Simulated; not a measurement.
The system is ZnSiP2.

```
CELL_PARAMETERS angstrom
-2.68670 2.68670 5.23003
2.68670 -2.68670 5.23003
2.68670 2.68670 -5.23003
ATOMIC_POSITIONS crystal
Zn 0.75000 0.25000 0.50000
Zn 0.00000 0.00000 0.00000
P 0.14230 0.62500 0.01730
P 0.60770 0.12500 0.98270
P 0.87500 0.85770 0.48270
P 0.37500 0.39230 0.51730
Si 0.25000 0.75000 0.50000
Si 0.50000 0.50000 0.00000
```

The cell is a database's computed one.

* Program: an electronic-structure code
* Task: single point
* Functional: PBEsol
* Potentials or basis: built-in PAW
* Cutoff: 420 eV (not typed: the program's choice for these potentials)
* k mesh: 7 × 7 × 7
* Occupations: fermi-dirac, width 0.05 eV
* Spin: no spin polarisation

On this cell: pressure -0.7 GPa; largest force 0.161 eV/Å; band gap on the k mesh 1.19 eV, direct.

The same run follows on a disturbed copy (atoms moved at random, drawn with an rms of 0.05 Å):

```
Zn P Si
1.0
    -2.68670    2.68670    5.23003
     2.68670   -2.68670    5.23003
     2.68670    2.68670   -5.23003
Zn P Si
2 4 2
Direct
  0.74794 0.25320 0.49703
  0.01142 0.00679 0.01059
  0.13702 0.62937 0.01523
  0.60540 0.11765 0.97159
  0.87234 0.85740 0.47946
  0.37711 0.39631 0.50882
  0.25767 0.75787 0.50852
  0.49084 0.48627 0.98313
```

Task: What changes?

Result: The energy moves by +12.9 meV/atom; pressure -0.6 GPa; largest force 1.150 eV/Å; band gap on the k mesh 1.12 eV, direct.

Forces on the atoms (eV/Å):
```
Zn  -0.228  0.163  0.008
Zn  -0.154 -0.347  0.059
P   -0.268  0.171  0.079
P    0.499  0.751  0.411
P   -0.109 -0.055 -0.071
P    0.076  0.332 -0.611
Si  -0.350 -0.965 -0.519
Si   0.533 -0.051  0.644
```

Stress tensor (GPa, compression positive):
```
-0.59 -0.09  1.21
-0.09 -0.62  0.22
 1.21  0.22 -0.52
```

Caveats: odd divisions of the mesh miss points on the zone boundary, where band edges often lie, so the gap on the mesh can be too wide; the PAW data sets come from PBE, with cores solved anew for the run's functional, which leaves a small shift of forces and pressure.

A k mesh can miss the band edges.

Time and hardware: of two timed runs behind this (PBEsol single point; inputs of 8 atoms), the shorter took 5.3 s of wall time and the longer 16 s, on 4 threads of Intel Xeon Platinum 8488C (Sapphire Rapids). Launch command: `dft run input.yaml --threads 4 --pin off --max-ram 11264MiB --backend cpu --events-out ev --progress --plain --runs-dir out`. The hosts were shared, and the program was a development build.
